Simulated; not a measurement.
**How much do the gradients of K₃YF₆ depend on the method?**

Cell: a computed structure from the Materials Project (it need not be an observed phase), taken as it stands.

Space group P2_1/c (No. 14); a = 6.2823, b = 6.5671, c = 10.7795 Å, β = 124.17°.

| site | Wyckoff | site symmetry | x | y | z |
| --- | --- | --- | --- | --- | --- |
| K1 | 4e | 1 | 0.2763 | 0.0563 | 0.7569 |
| K5 | 2d | -1 | 0.5000 | 0.0000 | 0.5000 |
| Y | 2a | -1 | 0.0000 | 0.5000 | 0.5000 |
| F9 | 4e | 1 | 0.1056 | 0.0634 | 0.2259 |
| F13 | 4e | 1 | 0.7520 | 0.2682 | 0.9235 |
| F17 | 4e | 1 | 0.6695 | 0.6776 | 0.4501 |

One atom of each set is listed.

First run. Level of theory: DFT, PBE, plane waves and PAW, scalar-relativistic, 420 eV cutoff, Γ-centred 5×4×3 k-points, Fermi–Dirac smearing 0.02 eV.

| site | V_zz (10²¹ V/m²) | η |
| --- | --- | --- |
| K1 | -1.49 | 0.92 |
| K5 | -1.28 | 0.14 |
| Y | 2.28 | 0.36 |
| F9 | 0.87 | 0.56 |
| F13 | 1.02 | 0.85 |
| F17 | -0.79 | 0.62 |

Second run. The same atoms and settings, except that the functional is r2SCAN and the cutoff is 500 eV.

Question: Given the first result, estimate the second.

Answer: 

```
site   V_zz     η  change of V_zz
  K1  -1.57  0.92           -0.08
  K5  -1.35  0.14           -0.07
   Y   2.33  0.38           +0.05
  F9   0.66  0.45           -0.21
 F13  -0.83  0.78               –
 F17  -0.74  0.31           +0.05
```

The largest change of V_zz along a kept axis is on F9, from 0.87 to 0.66. In per cent, |V_zz| changes by +5 to +6 on K, +2 on Y, -24 to -6 on F (all sites that start above 0.5, bar those whose gradient vanishes or changes sign or whose main axis turns by over 40°). Where |V_zz| stays above 0.1 and the axes keep their order, η moves most on F17, from 0.62 to 0.31. On F13 the largest principal value lies along another axis in the second run, so the two V_zz can't be compared directly.

Without spin–orbit coupling (the program notes it for Y) the gradients can shift by some per cent, and by up to a factor of two, as the program warns.

Run times: of two timed runs behind this (inputs of 20 atoms), the shorter took 95 s of wall time and the longer 2.9 min, on one thread of Arm Neoverse V1. Launch command: `dft run input.yaml --threads 1 --pin off --max-ram 2560MiB --backend cpu --events-out ev --progress --plain --runs-dir out`. The hosts were shared with other jobs. The program was a development build.
